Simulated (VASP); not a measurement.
The system is ZnSnO3.

```xyz
10
Lattice="2.6754 1.5447 4.7415 -2.6754 1.5447 4.7415 0.0000 -3.0893 4.7415" Properties=species:S:1:pos:R:3 pbc="T T T"
Sn    0.0000    0.0000    7.1385
Sn    0.0000    0.0000    0.0262
Zn    0.0000    0.0000   11.1530
Zn    0.0000    0.0000    4.0408
O     0.7643   -1.4300    5.7499
O     0.8562    1.3769    5.7499
O    -1.6205    0.0531    5.7499
O    -1.0549   -1.4916    8.1207
O    -0.7643    1.6594    8.1207
O     1.8192   -0.1678    8.1207
```

The cell comes from a database or a generator and needn't be the stable form of this composition.

```yaml
Program: VASP 6.6.1
Task: single point
Functional: PBE
Potentials_or_basis: VASP PAW PBE potentials, release 64 (Sn_d, Zn, O)
Cutoff: 520 eV
k_mesh: 6 × 6 × 6
Occupations: fermi-dirac, width 0.05 eV
Spin: no spin polarisation
```

On this cell: pressure -0.1 GPa; largest force 0.015 eV/Å; band gap on the k mesh 1.05 eV, direct.

The same run follows on a disturbed copy (atoms moved at random, drawn with an rms of 0.05 Å):

```
CELL_PARAMETERS angstrom
2.67545 1.54467 4.74148
-2.67545 1.54467 4.74148
0.00000 -3.08934 4.74148
ATOMIC_POSITIONS crystal
Sn 0.50518 0.50267 0.50396
Sn 0.99374 0.99805 0.01437
Zn 0.77996 0.78661 0.78285
Zn 0.28187 0.29206 0.28402
O 0.38660 0.10521 0.71406
O 0.70975 0.39987 0.10186
O 0.10445 0.70498 0.39049
O 0.21828 0.59919 0.90074
O 0.60459 0.89512 0.21181
O 0.89024 0.21624 0.60389
```

Task: What does the disturbed cell give?

Result: The energy moves by +9.9 meV/atom; pressure 0.1 GPa; largest force 1.121 eV/Å; band gap on the k mesh 0.97 eV, direct.

Forces in eV/Å, atoms in the order of the input:
```
Sn  -0.306 -0.264 -0.560
Sn  -0.142  1.096 -0.185
Zn  -0.007  0.095 -0.034
Zn   0.269 -0.417  0.058
O   -0.053  0.185  0.206
O    0.190 -0.313  0.111
O    0.145 -0.498  0.754
O   -0.444  0.560 -0.356
O   -0.125 -0.114 -0.100
O    0.473 -0.330  0.107
```

Stress tensor (GPa, compression positive):
```
 0.60 -1.07  1.04
-1.07  0.04 -0.22
 1.04 -0.22 -0.28
```

Caveats: spin-orbit coupling is left out, which moves the levels of the heavy elements.

Time and hardware: of two timed runs behind this (PBE single point; inputs of 10 atoms), the shorter took 4.6 min of wall time and the longer 15 min, on one MPI rank of Intel Xeon Platinum 8259CL (Skylake/Cascade Lake). Launch command: `mpirun -np 1 vasp_std > vasp.out`. The hosts were shared, so the times are rough.
